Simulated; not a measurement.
# GaAgS2 (Cc): equation of state, part 2 of 2

### Step 5. Single point, PBE, 21.49 Å³/atom

Contents of input.yaml:

```yaml
crystal:
  lattice:
    - [4.0664465683, -4.0671056232, 0.0]
    - [4.0664465683, 4.0671056232, 0.0]
    - [-4.0592258432, 0.0, 5.1972312823]
  atoms:
    - { symbol: Ag, position: [0.11816597, 0.87225144, 0.50603869] }
    - { symbol: Ag, position: [0.87225144, 0.11816597, 0.00603869] }
    - { symbol: Ga, position: [0.61873431, 0.36927671, 0.50626665] }
    - { symbol: Ga, position: [0.36927671, 0.61873431, 0.00626665] }
    - { symbol: S, position: [0.70397997, 0.99457452, 0.25485519] }
    - { symbol: S, position: [0.49608025, 0.28293683, 0.75783846] }
    - { symbol: S, position: [0.99457452, 0.70397997, 0.75485519] }
    - { symbol: S, position: [0.28293683, 0.49608025, 0.25783846] }
hamiltonian:
  xc: pbe
  pseudopotentials: { kind: paw }
kpoints:
  mp_grid: { grid: [5, 5, 5] }
scf:
  occupations: { method: fermi_dirac, width: 0.05 }
output:
  forces: true
  stress: true
  eigenvalues: true
  write_density: true
  write_potential: true
  elf: true
  volumetric_format: npy
```

Potentials or basis: built-in PAW.

Launch:

```console
$ dft run input.yaml --threads 4 --pin off --max-ram 10240MiB --backend cpu --events-out ev --progress --plain --runs-dir out
```

Output:

```text
Warning: RAYON_NUM_THREADS=4 ignored (pool sized by the plan → 4); use --threads N
Engine: dft, x86_64-unknown-linux-gnu
Pseudopotentials: kind: paw
Pseudopotential: Ag, paw, valence charge 19, recommended cutoff 420 eV (normal), Ag.paw
Pseudopotential: Ga, paw, valence charge 13, recommended cutoff 420 eV (normal), Ga.paw
Pseudopotential: S, paw, valence charge 6, recommended cutoff 420 eV (normal), S.paw
Functional definition: PBE
  parameter kappa = 0.804
  parameter beta = 0.06672455060314922
[... 57 lines left out ...]
  atom   8  S     -0.14237365     0.13463055    -0.00634023
  max |Σ_I F_I| component: 2.74e-6 eV/Å
--- Stress (GPa, compression-positive) ---
        2.027840       0.000000       0.007611
        0.000000       2.037225       0.000000
        0.007611       0.000000       2.241031
  P = ⅓ Tr σ = 2.1020 GPa (21.020 kbar)
--- Band table (eV; the first three rows and the last of 39) ---
  k-point 0: bands = ["-83.1413", "-83.1413", "-46.6727", "-46.6712", "-46.6432", "-46.6428", "-46.6424", "-46.6420", "-7.7102", "-7.7080", "-7.7080", "-7.5150", "-7.4969", "-7.4969", "-7.4306", "-7.4221", "-7.4145", "-7.4012", "-6.5460", "-4.8158", "-4.8156", "-4.7452", "-0.2119", "2.0910", "2.6789", "2.7545", "2.9521", "2.9547", "3.2870", "3.4961", "3.4980", "3.7102", "4.0620", "4.0624", "4.3304", "4.4720", "4.8837", "5.0336", "5.4582", "5.4584", "5.6246", "6.9761", "6.9765", "7.2521", "8.3351", "10.0662", "10.7202", "11.9141", "12.2465", "12.2481", "12.8536", "12.8852", "12.9117"]
  k-point 1: bands = ["-83.1413", "-83.1413", "-46.6726", "-46.6713", "-46.6433", "-46.6430", "-46.6423", "-46.6419", "-7.7092", "-7.7092", "-7.6985", "-7.5475", "-7.4938", "-7.4938", "-7.4325", "-7.4194", "-7.4170", "-7.4008", "-6.3958", "-4.9684", "-4.8265", "-4.8264", "0.0186", "1.6883", "2.8873", "2.9409", "3.0392", "3.0419", "3.1853", "3.5298", "3.5315", "3.8892", "3.9742", "3.9752", "4.2399", "4.4669", "4.8477", "4.9032", "5.6833", "5.6839", "5.8401", "6.6564", "6.7295", "6.7302", "9.2709", "10.3270", "10.8193", "11.2232", "11.5149", "11.5182", "12.2869", "13.1729", "13.3025"]
  k-point 2: bands = ["-83.1413", "-83.1413", "-46.6722", "-46.6717", "-46.6432", "-46.6431", "-46.6420", "-46.6420", "-7.7109", "-7.7109", "-7.6642", "-7.6100", "-7.4888", "-7.4888", "-7.4319", "-7.4270", "-7.4091", "-7.4031", "-6.0020", "-5.4723", "-4.8439", "-4.8438", "0.5378", "1.1148", "2.9423", "3.0059", "3.2232", "3.2250", "3.4327", "3.4367", "3.4599", "4.0365", "4.0370", "4.0449", "4.2298", "4.3533", "4.6240", "4.8417", "5.9073", "5.9088", "6.1137", "6.2616", "6.4251", "6.4260", "10.2723", "10.5474", "10.6487", "10.6489", "10.9000", "11.0600", "11.9120", "12.6049", "14.1592"]
  k-point 38: bands = ["-83.1413", "-83.1413", "-46.6720", "-46.6719", "-46.6429", "-46.6428", "-46.6423", "-46.6423", "-7.7178", "-7.7168", "-7.6394", "-7.6199", "-7.5069", "-7.5042", "-7.4212", "-7.4199", "-7.4111", "-7.4091", "-5.7064", "-5.5621", "-4.9494", "-4.9159", "0.6656", "0.8662", "2.4692", "2.5739", "3.2318", "3.3497", "3.4806", "3.4862", "3.6606", "3.7002", "3.8508", "3.9034", "4.5035", "4.5221", "4.9231", "4.9842", "5.6716", "5.9353", "6.3484", "6.4619", "6.6886", "6.7913", "9.6392", "9.9161", "11.2461", "11.3048", "12.2224", "12.4109", "13.1762", "13.2139", "13.4822"]
```

rho_z.tsv:

```text
# z_ang	rho[e/angstrom^3]
# format = dft-planar-average/11
# lattice	4.066446568	-4.067105623	0.000000000
# lattice	4.066446568	4.067105623	0.000000000
# lattice	-4.059225843	0.000000000	5.197231282
# sites	8
# site	47	1.973354150	3.066945255	2.630000110
# site	47	4.002967072	-3.066945255	0.031384469
# site	31	1.962643352	-1.014570408	2.631184871
# site	31	3.992256274	1.014570408	0.032569229
# site	16	5.872566303	1.181878728	1.324541366
# site	16	0.091593870	-0.866876802	3.938661751
# site	16	3.842953382	-1.181878728	3.923157007
# site	16	2.121206791	0.866876802	1.340046110
0.000000	1.148102e0
0.146546	1.109748e0
0.293093	9.319872e-1
0.439639	7.145871e-1
0.586185	5.358445e-1
0.732731	4.165561e-1
[... 37 lines left out ...]
6.301491	8.099097e-1
6.448037	1.022126e0
```

v_z.tsv:

```text
# z_ang	v_es[eV]	v_tot[eV]
# format = dft-planar-average/11
# xc	pbe
# density_cutoff_ev	1680
# datasets	Ag=:simpson_from_first_knot:soft	Ga=:simpson_from_first_knot:soft	S=:simpson_from_first_knot:soft
# lattice	4.066446568	-4.067105623	0.000000000
# lattice	4.066446568	4.067105623	0.000000000
# lattice	-4.059225843	0.000000000	5.197231282
# sites	8
# site	47	1.973354150	3.066945255	2.630000110
# site	47	4.002967072	-3.066945255	0.031384469
# site	31	1.962643352	-1.014570408	2.631184871
# site	31	3.992256274	1.014570408	0.032569229
# site	16	5.872566303	1.181878728	1.324541366
# site	16	0.091593870	-0.866876802	3.938661751
# site	16	3.842953382	-1.181878728	3.923157007
# site	16	2.121206791	0.866876802	1.340046110
0.000000	5.040941e0	-4.646204e0
0.146546	5.058759e0	-4.621965e0
0.293093	5.143726e0	-4.507738e0
0.439639	5.271359e0	-4.331892e0
0.586185	5.367573e0	-4.173036e0
0.732731	5.322981e0	-4.148752e0
[... 37 lines left out ...]
6.301491	5.205987e0	-4.424515e0
6.448037	5.095375e0	-4.573725e0
```

It took 18 s on 4 threads of AMD EPYC 7R43 (Zen 3), shared host; peak memory 0.68 GiB.

Results:

```
Free energy            : -26359.4899 eV
Pressure               : 2.1 GPa
Largest force          : 0.207 eV/Å
Band gap on the k mesh : 1.08 eV, direct
```

Caveat: odd divisions of the mesh miss points on the zone boundary, where band edges often lie, so the gap on the mesh can be too wide.

### Step 6. Single point, PBE, 21.92 Å³/atom (volume scaled by 1.02)

Changes to input.yaml since step 5:

```diff
@@ -2,5 +2,5 @@
   lattice:
-    - [4.0664465683, -4.0671056232, 0.0]
-    - [4.0664465683, 4.0671056232, 0.0]
-    - [-4.0592258432, 0.0, 5.1972312823]
+    - [4.0933774629, -4.0940408825, 0.0]
+    - [4.0933774629, 4.0940408825, 0.0]
+    - [-4.086108917, 0.0, 5.2316510356]
   atoms:
@@ -25,5 +25 @@
   eigenvalues: true
-  write_density: true
-  write_potential: true
-  elf: true
-  volumetric_format: npy
```

Potentials or basis: built-in PAW.

Launch:

```console
$ dft run input.yaml --threads 4 --pin off --max-ram 10240MiB --backend cpu --events-out ev --progress --plain --runs-dir out
```

Wall time 13 s (4 threads of AMD EPYC 7R43 (Zen 3), shared host); peak memory 0.67 GiB.

It converged, with:

| Item | Value |
| --- | --- |
| Free energy | -26359.5200 eV |
| Pressure | 0.7 GPa |
| Largest force | 0.147 eV/Å |
| Band gap on the k mesh | 1.01 eV, direct |

Caveat: odd divisions of the mesh miss points on the zone boundary, where band edges often lie, so the gap on the mesh can be too wide.

### Step 7. Single point, PBE, 22.35 Å³/atom (volume scaled by 1.04)

Changes to input.yaml since step 6:

```diff
@@ -2,5 +2,5 @@
   lattice:
-    - [4.0933774629, -4.0940408825, 0.0]
-    - [4.0933774629, 4.0940408825, 0.0]
-    - [-4.086108917, 0.0, 5.2316510356]
+    - [4.1199585808, -4.1206263085, 0.0]
+    - [4.1199585808, 4.1206263085, 0.0]
+    - [-4.1126428353, 0.0, 5.2656237475]
   atoms:
@@ -25 +25,5 @@
   eigenvalues: true
+  write_density: true
+  write_potential: true
+  elf: true
+  volumetric_format: npy
```

Launch:

```console
$ dft run input.yaml --threads 4 --pin off --max-ram 10240MiB --backend cpu --events-out ev --progress --plain --runs-dir out
```

Run time: 20 s. Hardware: 4 threads of AMD EPYC 7R43 (Zen 3), shared host; peak memory 0.7 GiB.

Results (log left out):

| Item | Value |
| --- | --- |
| Free energy | -26359.5220 eV |
| Pressure | -0.5 GPa |
| Largest force | 0.092 eV/Å |
| Band gap on the k mesh | 0.93 eV, direct |

Caveat: odd divisions of the mesh miss points on the zone boundary, where band edges often lie, so the gap on the mesh can be too wide.

### Step 8. Single point, PBE, 22.78 Å³/atom (volume scaled by 1.06)

Changes to input.yaml since step 7:

```diff
@@ -2,5 +2,5 @@
   lattice:
-    - [4.1199585808, -4.1206263085, 0.0]
-    - [4.1199585808, 4.1206263085, 0.0]
-    - [-4.1126428353, 0.0, 5.2656237475]
+    - [4.1462010627, -4.1468730436, 0.0]
+    - [4.1462010627, 4.1468730436, 0.0]
+    - [-4.1388387188, 0.0, 5.2991636565]
   atoms:
@@ -25,5 +25 @@
   eigenvalues: true
-  write_density: true
-  write_potential: true
-  elf: true
-  volumetric_format: npy
```

Launch:

```console
$ dft run input.yaml --threads 4 --pin off --max-ram 10240MiB --backend cpu --events-out ev --progress --plain --runs-dir out
```

It took 12 s on 4 threads of AMD EPYC 7R43 (Zen 3), shared host; peak memory 0.67 GiB.

The run converged. Its results:

- Free energy: -26359.4990 eV
- Pressure: -1.6 GPa
- Largest force: 0.041 eV/Å
- Band gap on the k mesh: 0.86 eV, direct

Caveat: odd divisions of the mesh miss points on the zone boundary, where band edges often lie, so the gap on the mesh can be too wide.

### Step 9. Equation of state, PBE

Potentials or basis: built-in PAW.

No new run: the results of the series are fitted here.

Results:

| Property | Result |
| --- | --- |
| Equilibrium volume | 22.16 Å³/atom |
| Bulk modulus at fixed shape and positions | 63 GPa |
| Pressure derivative of the bulk modulus | 4.7 |

Energy against volume, from the lowest point:
```tsv
volume (Å³/atom)	energy (meV/atom)
20.199	40.67
20.629	23.72
21.059	11.68
21.489	4.01
21.919	0.25
22.348	0.00
22.778	2.88
```

Caveat: the cell was scaled at fixed shape and fractional positions, which overstates the stiffness of a crystal with free parameters, most of all of layers and chains.
